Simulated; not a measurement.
AgBr, DFT, PBEsol, all-electron PAW with datasets made for the crystal, scalar-relativistic, run on 1 thread of Arm Neoverse V2 on a shared host.

The cell is COD entry 9011682, as deposited and not checked against the literature; nothing was relaxed. The listed cell was then made from it by scaling, straining or moving an atom.

Command: `dft run input.yaml --threads 1 --pin off --max-ram 3072MiB --backend cpu --events-out ev --progress --plain --runs-dir out`

```yaml
crystal:
  lattice:
    - [0.0, 2.828329, 2.88605]
    - [2.828329, 0.0, 2.88605]
    - [2.828329, 2.828329, 0.0]
  atoms:
    - { symbol: Ag, position: [0.5, 0.5, 0.5] }
    - { symbol: Br, position: [0.0, 0.0, 0.0] }
kpoints:
  mp_grid: { grid: [7, 7, 7] }
scf:
  occupations: { method: fermi_dirac, width: 0.02 }
hamiltonian:
  xc: pbesol
  pseudopotentials: { kind: all_electron, datasets: crystal }
output:
  forces: true
  stress: true
  eigenvalues: true
  efg: { contact_densities: true }
```

Question: How large is the problem that the program sets up?

Answer: 40 irreducible k-points, 427 plane waves at Γ, 13 bands.

Question: About how long does it take, and how much memory does it use?

Answer: 4.4 s of wall time for 7 SCF iterations, with a peak of 0.46 GiB. Times on shared machines scatter by tens of per cent.
